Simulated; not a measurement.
AlGaP2 — electric field gradients

The cell is a computed structure from the Materials Project (it need not be an observed phase), atoms as given.

```
CELL_PARAMETERS angstrom
3.86549 0.00000 0.00000
0.00000 3.86549 0.00000
0.00000 0.00000 5.45561
ATOMIC_POSITIONS crystal
Al 0.50000 0.50000 0.50000
Ga 0.00000 0.00000 0.00000
P 0.00000 0.50000 0.25039
P 0.50000 0.00000 0.74961
```

Atom numbers follow the list; atoms alike are taken as one site, whose name carries the number of the first.

All values are calculated (DFT, PBE, plane waves and PAW, scalar-relativistic, 420 eV cutoff, Γ-centred 7×7×5 k-points, Fermi–Dirac smearing 0.02 eV), not measured.

Conventions: |V_zz| ≥ |V_yy| ≥ |V_xx|, η = (V_xx − V_yy)/V_zz, C_Q = eQV_zz/h.

²⁷Al: I = 5/2, Q = 146.6 mb; ⁷¹Ga: I = 3/2, Q = 107.0 mb. Q values from Pyykkö, Mol. Phys. 116, 1328 (2018).

```csv
site,atoms (order as listed),first shell,V_zz (10²¹ V/m²),η,C_Q (MHz)
Al,1,4 P at 2.36 Å,0.023,0.00,0.081
Ga,2,4 P at 2.37 Å,0.076,0.00,0.197
P,"3, 4","2 Al at 2.36 Å, 2 Ga at 2.37 Å",-2.17,0.90,–
```

An axis of threefold or higher order runs through Al and Ga, so V_zz lies along it and η is zero.

P has no stable isotope with a ground-state quadrupole moment in the table, so no C_Q is given.

Timing: a run of the calculation behind this (4 atoms in its input) needed 7.7 s of wall time on one thread of Arm Neoverse V2. The command was `dft run input.yaml --threads 1 --pin off --max-ram 2560MiB --backend cpu --events-out ev --progress --plain --runs-dir out`. The host was shared, and the program was a development build.
